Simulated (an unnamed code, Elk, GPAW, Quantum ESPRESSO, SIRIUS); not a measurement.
**TaRu: 6 runs at one level of theory**

```xyz
2
Lattice="3.1870 0.0000 0.0000 0.0000 3.1870 0.0000 0.0000 0.0000 3.1870" Properties=species:S:1:pos:R:3 pbc="T T T"
Ta    1.5935    1.5935    1.5935
Ru    0.0000    0.0000    0.0000
```

Alike in all runs: task equation of state; functional PBEsol; k mesh 8 × 8 × 8; occupations fermi-dirac, width 0.05 eV; no spin polarisation; no spin-orbit coupling.

| program and potentials | plane-wave cutoff (eV) | notes | equilibrium volume (Å³/atom) | bulk modulus (GPa) |
| --- | --- | --- | --- | --- |
| SIRIUS, PseudoDojo 0.4.1 PBEsol standard (scalar relativistic) | 1152 | - | 15.51 | 271.3 |
| SIRIUS, all-electron FP-LAPW, apw+lo standard | - | - | 15.50 | 274.4 |
| Elk, all-electron APW+lo, large basis | - | - | 15.51 | 271.5 |
| unnamed code, all-electron LAPW, scalar-relativistic | - | - | 15.51 | 271.0 |
| GPAW, PAW data sets generated for this functional | 600 | - | 15.51 | 270.2 |
| Quantum ESPRESSO, GBRV 1.5 PBEsol | 762 | - | 15.49 | 272.9 |

The equilibrium volume spans 15.49 (Quantum ESPRESSO, GBRV 1.5 PBEsol) to 15.51 Å³/atom (GPAW, PAW data sets generated for this functional), with all-electron results at 15.50 to 15.51. The bulk modulus spans 270.2 (GPAW, PAW data sets generated for this functional) to 274.4 GPa (SIRIUS, all-electron FP-LAPW, apw+lo standard), with all-electron results at 271.0 to 274.4. For a metal such a mesh isn't converged, which the comparison doesn't need.

The functional is the same throughout but for its coding, so the spread measures potentials, basis and numerics; runs on potential files found faulty are left out.

Wall times with 2 atoms in the input: PBEsol equation of state in the unnamed code, 2.9 min on one thread. The hosts were shared, and the unnamed code was a development build. Quantum ESPRESSO was version 7.5.
